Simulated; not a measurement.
# SiO$_{2}$: stiffness from a series of strains

```
CELL_PARAMETERS angstrom
4.18010 0.00000 0.00000
0.00000 4.18010 0.00000
0.00000 0.00000 2.66780
ATOMIC_POSITIONS crystal
Si 0.00000 0.00000 0.00000
Si 0.50000 0.50000 0.50000
O 0.30670 0.30670 0.00000
O 0.19330 0.80670 0.50000
O 0.69330 0.69330 0.00000
O 0.80670 0.19330 0.50000
```

Atoms are numbered in the order listed.

The cell comes from COD entry 9001276, which wasn't checked; take it as a given geometry.

Method: DFT, PBE, all-electron LAPW, scalar-relativistic.

Settings: a Γ-centred 6×6×9 k mesh, Fermi–Dirac smearing of 0.03 eV, basis error target 1 meV/atom, no spin polarisation.

The strain is applied along the Cartesian axes of the cell as listed (γ is the engineering shear, twice εxy = εyz = εzx). Fractional coordinates are held (clamped ions).

σ is the change of stress from the unstrained cell, whose pressure is 10.82 GPa (positive in compression); in σ tension is positive, so slopes are stress–strain coefficients at that pressure.

Only quantities that a quadratic follows smoothly over the whole series are listed; rougher ones are left out.

```tsv
γ	σxy (GPa)	σyz (GPa)
-0.0300	-9.89	-8.00
-0.0200	-6.53	-5.26
-0.0100	-3.23	-2.60
0.0000	0.00	0.00
0.0100	3.16	2.53
0.0300	9.30	7.44
```

Fit the series and read off the stiffness at zero strain.

Least-squares fits y = p0 + p1 x + p2 x² to the rows give σxy (GPa): p1 = 320, p2 = -330; σyz (GPa): p1 = 257, p2 = -310.

One run, at γ = 0.0200, is withheld. Predict its row.

The fits give 6.26, 5.02; the run gave 6.27, 5.01.

Timing: 7 timed runs behind this (inputs of 6 atoms) needed 40 to 59 s of wall time each (median 55 s), on 2 threads of Arm Neoverse V1 (where recorded). Launch command: `dft run input.yaml --threads 2 --pin off --max-ram 6144MiB --backend cpu --events-out ev --progress --plain --runs-dir out`. Some hosts were shared with other jobs. The program was a development build.
